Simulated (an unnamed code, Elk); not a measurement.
# unnamed-code LAPW against Elk on HfB

```
Hf B
1.0
     0.00000    2.31000    2.31000
     2.31000    0.00000    2.31000
     2.31000    2.31000    0.00000
Hf B
1 1
Direct
  0.50000 0.50000 0.50000
  0.00000 0.00000 0.00000
```

Atoms are numbered in the order listed.

The cell comes from COD entry 1511179, which wasn't checked; take it as a given geometry.

Spin polarisation is left out, and whether a magnetic state lies lower isn't shown here.

Spin–orbit coupling is left out, though it moves levels of the heavy atoms by tenths of an eV or more.

Methods: DFT, PBE, all-electron LAPW, scalar-relativistic (unnamed code); DFT, PBE, all-electron APW+lo, Dirac cores, scalar-relativistic bands (Elk 11.2.3 with local patches).

For LAPW: a Γ-centred 15×15×15 k mesh, Fermi–Dirac smearing of 0.05 eV, basis error target 0.25 meV/atom, no spin polarisation. Elk uses a Γ-centred 12×12×12 k mesh, Fermi–Dirac smearing of 0.0544 eV, R·Kmax = 8 on the mean sphere radius, lmax = 10.

Levels are in eV from the Fermi level of each run, named by the unnamed code's filling and matched by band index.

**Question.** Give the gap or its absence and band levels at some symmetry points as each program finds them.

**Answer.** Gap: none: with an odd electron count and no spin polarisation the bands can't all be full, a metal in this set-up (spin order or a larger cell could open a gap).
```
                                         quantity  unnamed    Elk  difference
third level below zero at W (0.500, 0.250, 0.750)  -1.360  -1.353      +0.007
  highest filled level at W (0.500, 0.250, 0.750)  -1.306  -1.302      +0.004
    lowest empty level at W (0.500, 0.250, 0.750)   5.490   5.514      +0.024
     third empty level at W (0.500, 0.250, 0.750)   7.847   7.922      +0.075
third level below zero at X (0.500, 0.000, 0.500)  -6.777  -6.776      +0.001
  highest filled level at X (0.500, 0.000, 0.500)  -0.956  -0.947      +0.009
    lowest empty level at X (0.500, 0.000, 0.500)   2.391   2.399      +0.008
     third empty level at X (0.500, 0.000, 0.500)   6.173   6.229      +0.056
third level below zero at Γ (0.000, 0.000, 0.000)  -9.803  -9.820      -0.017
  highest filled level at Γ (0.000, 0.000, 0.000)  -9.596  -9.595      +0.001
    lowest empty level at Γ (0.000, 0.000, 0.000)   2.138   2.152      +0.014
```

**Question.** How closely do the listed levels (all under 8 eV) agree, and where least?

**Answer.** On average within 20 meV; the largest difference is 75 meV, for the third empty level at W (0.500, 0.250, 0.750). Mesh, smearing or basis can differ between the runs, so the differences give a measure of numerical error and don't rank the programs.

Wall times with 2 atoms in the input: unnamed code, 38 s, on one thread (processor not recorded). The unnamed code was a development build.
